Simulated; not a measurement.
Input and command of a plane-wave DFT calculation:

```yaml
crystal:
  lattice:
    - [4.683749572, -1.7099525662, 0.0]
    - [4.683749572, 1.7099525662, 0.0]
    - [-3.8745662758, 0.0, 6.7702717248]
  atoms:
    - { symbol: Ta, position: [0.84251006, 0.84251006, 0.80383671] }
    - { symbol: Ta, position: [0.15748994, 0.15748994, 0.19616329] }
    - { symbol: As, position: [0.13975319, 0.13975319, 0.52783753] }
    - { symbol: As, position: [0.86024681, 0.86024681, 0.47216247] }
    - { symbol: As, position: [0.5943456, 0.5943456, 0.89408287] }
    - { symbol: As, position: [0.4056544, 0.4056544, 0.10591713] }
basis:
  ecutwfc: 420
kpoints:
  mp_grid: { grid: [12, 12, 6] }
hamiltonian:
  xc: pbesol
scf:
  occupations: { method: gaussian, width: 0.1 }
output:
  forces: true
  stress: true
  eigenvalues: true
```

```bash
dft run input.yaml --threads 1 --pin off --max-ram 2560MiB --backend cpu --events-out ev --progress --plain --runs-dir out
```

Processor: Intel(R) Xeon(R) Processor @ 2.50GHz (Skylake/Cascade Lake), 1 thread, on a host shared with other jobs.

Task: How long does it run, and how much memory does it take?

Result: About 2.4 min on 1 thread of Intel(R) Xeon(R) Processor @ 2.50GHz (Skylake/Cascade Lake) (shared host), peak memory 1.1 GiB. It solves 52 bands at 242 k points (the mesh reduced by the symmetry that the task leaves, which can be less than the crystal's) with about 2141 plane waves, in 8 SCF iterations.
